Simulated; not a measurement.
# MnH2O2 (P-3m1): which magnetic order lies lowest

The task here is to estimate one member of a computed series from the others.

Method: DFT PBE+U (U_eff = 3.9 eV on Mn 3d), scalar-relativistic, plane waves, PAW.

The runs add the D3(BJ) dispersion term to the functional named.

4 further runs of the same task are left out: 4 set aside as unsound or not needed.

### Starting point

Symmetry: P-3m1, No. 164, trigonal system. The conventional cell has a = 3.362 Å, b = 3.362 Å, c = 4.603 Å, α = 90.00°, β = 90.00°, γ = 120.00°. Mn (site symmetry -3m) has 6 O at 2.22 Å as nearest neighbours. H (site symmetry 3m) is surrounded by 1 O at 0.97 Å. O (site symmetry 3m) is surrounded by 1 H at 0.97 Å.

As a file:

```
CELL_PARAMETERS angstrom
3.36165 0.00000 0.00000
-1.68083 2.91128 0.00000
0.00000 0.00000 4.60283
ATOMIC_POSITIONS crystal
Mn 0.00000 0.00000 0.00000
H 0.33333 0.66667 0.44518
H 0.66667 0.33333 0.55482
O 0.33333 0.66667 0.23400
O 0.66667 0.33333 0.76600
```

This cell comes from an earlier session at PBE+U (U_eff = 3.9 eV on Mn 3d): 9.009 Å³/atom at 0.00 GPa, on a 8×8×4 mesh.

Set-up of the first run:

File input.yaml:

```yaml
crystal:
  lattice:
    - [3.3616541626, 0.0, 0.0]
    - [-1.6808270813, 2.9112779036, 0.0]
    - [0.0, 0.0, 9.2056684545]
  atoms:
    - { symbol: Mn, position: [0.0, 0.0, 0.0], spin: 5.0 }
    - { symbol: H, position: [0.3333333333, 0.6666666667, 0.2225896225] }
    - { symbol: H, position: [0.6666666667, 0.3333333333, 0.2774103775] }
    - { symbol: O, position: [0.3333333333, 0.6666666667, 0.1169982254] }
    - { symbol: O, position: [0.6666666667, 0.3333333333, 0.3830017746] }
    - { symbol: Mn, position: [0.0, 0.0, 0.5], spin: -5.0 }
    - { symbol: H, position: [0.3333333333, 0.6666666667, 0.7225896225] }
    - { symbol: H, position: [0.6666666667, 0.3333333333, 0.7774103775] }
    - { symbol: O, position: [0.3333333333, 0.6666666667, 0.6169982254] }
    - { symbol: O, position: [0.6666666667, 0.3333333333, 0.8830017746] }
basis:
  ecutwfc: 420
  ecutrho_ratio: 4
kpoints:
  mp_grid: { grid: [5, 5, 2] }
hamiltonian:
  xc: pbe
  hubbard: { sites: [{ species: Mn, l: d, u_eff: 3.9 }] }
  dispersion: d3bj
scf:
  occupations: { method: gaussian, width: 0.05 }
output:
  forces: true
  stress: true
  eigenvalues: true
  populations: true
  hubbard: { sites: [{ species: Mn, l: d }] }
magnetization:
  spin_polarized: true
```

The run is started by

```
$ dft run input.yaml --threads 2 --pin off --max-ram 5120MiB --backend cpu --events-out ev --progress --plain --runs-dir out
```

Among the steps run: Coarse mesh, to find the state of the open shells; Antiferromagnetic, propagation vector (0, 0, 1/2); Antiferromagnetic, propagation vector (0, 1/2, 0); Antiferromagnetic, propagation vector (0, 1/2, 1/2).

One of the session's tables, all rows but one given; the rest of the session is left out.

It belongs to the step «The orders side by side». 

```
                                              order  above the lowest (meV/atom)  gap on the mesh (eV)
                                      ferromagnetic                            ?                     ?
  antiferromagnetic, propagation vector (0, 0, 1/2)                          1.1                  2.05
  antiferromagnetic, propagation vector (0, 1/2, 0)                          0.0                  2.14
antiferromagnetic, propagation vector (0, 1/2, 1/2)                          0.0                  2.05
```

Q: Estimate the row for ferromagnetic from the others.

As computed: above the lowest (meV/atom): 1.4; gap on the mesh (eV): 1.67. In the column «above the lowest (meV/atom)» it is the highest.

Limits of these values: Only these orders were tried, at zero temperature; the one found in experiment may not be among them. Warnings in the runs' records: stability check not made.

Cost: 8 of the runs behind this (inputs of 5 to 10 atoms) needed 6.6 to 68 s of wall time each (median 18 s), on 2 threads of Arm Neoverse N1. Among them: PBE+U+D3(BJ) single point (4 runs, 10 atoms), 6.6 to 19 s each; PBE+U+D3(BJ) fixed-volume relaxation (5 atoms), 19 s; PBE+U+D3(BJ) cell relaxation (10 atoms), 68 s. Each time covers all that its run computed. The hosts were shared, and the program was a development build.
